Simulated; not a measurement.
The system is NbRh.

```
Rh Nb
1.0
     2.84200    0.00000    0.00000
     0.00000    2.84200    0.00000
     0.00000    0.00000    3.80900
Rh Nb
1 1
Direct
  0.50000 0.50000 0.50000
  0.00000 0.00000 0.00000
```

* Program: an electronic-structure code
* Task: relaxation of cell and atoms
* Functional: PBEsol
* Potentials or basis: built-in PAW
* Cutoff: 420 eV (not typed: the program's choice for these potentials)
* k mesh: 9 × 9 × 7
* Occupations: fermi-dirac, width 0.05 eV
* Spin: no spin polarisation

At the start: volume 15.38 Å³/atom.

Problem. Where does the relaxation end?

Solution. It ends after 5 steps and the volume is 15.30 Å³/atom (-0.5 %); space group P4/mmm (No. 123, to 0.05 Å).

The path:
| step | energy change (eV) | largest force (eV/Å) | volume (Å³) |
| --- | --- | --- | --- |
| 1 | 0.0000 | 0.0000 | 30.77 |
| 2 | -0.0042 | 0.0000 | 30.64 |
| 3 | -0.0042 | 0.0000 | 30.58 |
| 4 | -0.0043 | 0.0000 | 30.60 |
| 5 | -0.0042 | 0.0000 | 30.60 |

Final structure:
```
CELL_PARAMETERS angstrom
2.82195 0.00000 0.00000
0.00000 2.82195 0.00000
0.00000 0.00000 3.84286
ATOMIC_POSITIONS crystal
Rh 0.50000 0.50000 0.50000
Nb 0.00000 0.00000 0.00000
```

Caveat: the plane-wave basis is chosen anew once the cell has moved, so the energies of steps on either side of that aren't comparable; the PAW data sets come from PBE, with cores solved anew for the run's functional, which leaves a small shift of forces and pressure.

The PBEsol cell relaxation behind this (2 atoms in its input) took 7 s on 2 threads of Arm Neoverse V2, with a peak memory of 0.33 GiB. Command: `dft run input.yaml --threads 2 --pin off --max-ram 5632MiB --backend cpu --events-out ev --progress --plain --runs-dir out`. The host was shared with other jobs. The program was a development build.
